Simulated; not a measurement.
**YH3O3: field gradients at two levels of theory**

Cell: a COD entry, ions relaxed with PBE at fixed cell.

```cif
data_YH3O3
_symmetry_space_group_name_H-M 'P6_3/m'
_symmetry_Int_Tables_number 176
_cell_length_a 6.2610
_cell_length_b 6.2610
_cell_length_c 3.5440
_cell_angle_alpha 90.000
_cell_angle_beta 90.000
_cell_angle_gamma 120.000
loop_
_atom_site_label
_atom_site_type_symbol
_atom_site_symmetry_multiplicity
_atom_site_Wyckoff_symbol
_atom_site_fract_x
_atom_site_fract_y
_atom_site_fract_z
Y Y 2 c 0.3333 0.6667 0.2500
H H 6 h 0.2754 0.1351 0.2500
O O 6 h 0.3947 0.3103 0.2500
```

One atom of each set is listed.

First run. The numbers come from a DFT calculation (PBE, plane waves and PAW, scalar-relativistic, 420 eV cutoff, Γ-centred 5×5×7 k-points, Fermi–Dirac smearing 0.02 eV).

| site | V_zz (10²¹ V/m²) | η |
| --- | --- | --- |
| Y | -4.25 | 0.00 |
| H | 4.32 | 0.02 |
| O | 12.18 | 0.05 |

Second run. The same atoms and settings, except that the functional is r2SCAN and the cutoff is 500 eV.

**Question.** What does the second run give?

**Answer.** 

```csv
site,V_zz,η,change of V_zz
Y,-4.27,0.00,-0.02
H,4.25,0.02,-0.07
O,12.84,0.05,+0.66
```

The largest change of V_zz is on O, from 12.18 to 12.84. In per cent, |V_zz| changes by +1 on Y, -2 on H, +5 on O (all sites that start above 0.5).

Without spin–orbit coupling (the program notes it for Y) the gradients can shift by some per cent, and by up to a factor of two, as the program warns. The entry's hydrogen positions were far off; the other atoms hardly move on relaxation.
For the second run: The largest force is 0.4 eV/Å, so the atoms aren't at the calculated equilibrium and relaxing them would move these values.

Of two timed runs behind this (inputs of 14 atoms), the shorter took 13 s of wall time and the longer 24 s, on one thread of Intel Xeon Platinum 8488C (Sapphire Rapids). Launch command: `dft run input.yaml --threads 1 --pin off --max-ram 2560MiB --backend cpu --events-out ev --progress --plain --runs-dir out`. The hosts were shared, and the program was a development build.
